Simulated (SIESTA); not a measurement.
## HgS under changes of volume

One of the cells (25.047 Å³/atom); the others are scaled copies at fixed shape and fractional positions:

```
Hg S
1.0
     0.00000    2.92585    2.92585
     2.92585    0.00000    2.92585
     2.92585    2.92585    0.00000
Hg S
1 1
Direct
  0.00000 0.00000 0.00000
  0.75000 0.75000 0.75000
```

Measurements of this composition are mostly on another form, of space group No. 152.

| Property | Result |
| --- | --- |
| Program | SIESTA 5.4.2 |
| Functional | LDA |
| Potentials or basis | PseudoDojo 0.4 standard (LDA files) |
| Basis | DZP (energy shift 0.003 Ry; two zetas on semicore shells) |
| Grid cutoff | 800 Ry |
| Energy shift | 0.003 Ry |
| k mesh | 8 × 8 × 8 |
| Occupations | fermi-dirac, width 0.05 eV |
| Spin | no spin polarisation |

```csv
volume (Å³/atom),energy over the lowest point (meV/atom),pressure (GPa)
23.544,14.99,4.2
24.045,?,?
24.546,0.00,0.7
25.047,0.15,-0.8
25.548,4.69,-2.1
26.049,13.14,-3.3
26.550,25.07,-4.3
```

Q: What does the run at 24.045 Å³/atom give?

A: Energy over the lowest point 4.76 meV/atom; pressure 2.3 GPa.

Worked out: A Birch-Murnaghan fit of order 3 (a polynomial in V^(-2/3)) to the other rows has its minimum at 24.78 Å³/atom with B0 = V·E''(V) = 74 GPa and B' = 4.6. It gives 4.74 meV/atom at 24.045 Å³/atom, against the run's 4.76, and -dE/dV = 2.4 GPa, against 2.3.

Energies are extrapolated to zero smearing.

Caveats: short orbitals over semicore shells can move pressures by several GPa; the basis of atomic orbitals isn't converged, which shifts pressures, moduli and gaps.

Time and hardware: 7 timed runs behind this (LDA single point; inputs of 2 atoms) needed 17 to 21 s of wall time each (median 19 s), on one thread of Arm Neoverse V1. Launch command of the longest: `siesta HgS.fdf > HgS.out 2>&1`. The hosts were shared with other jobs.
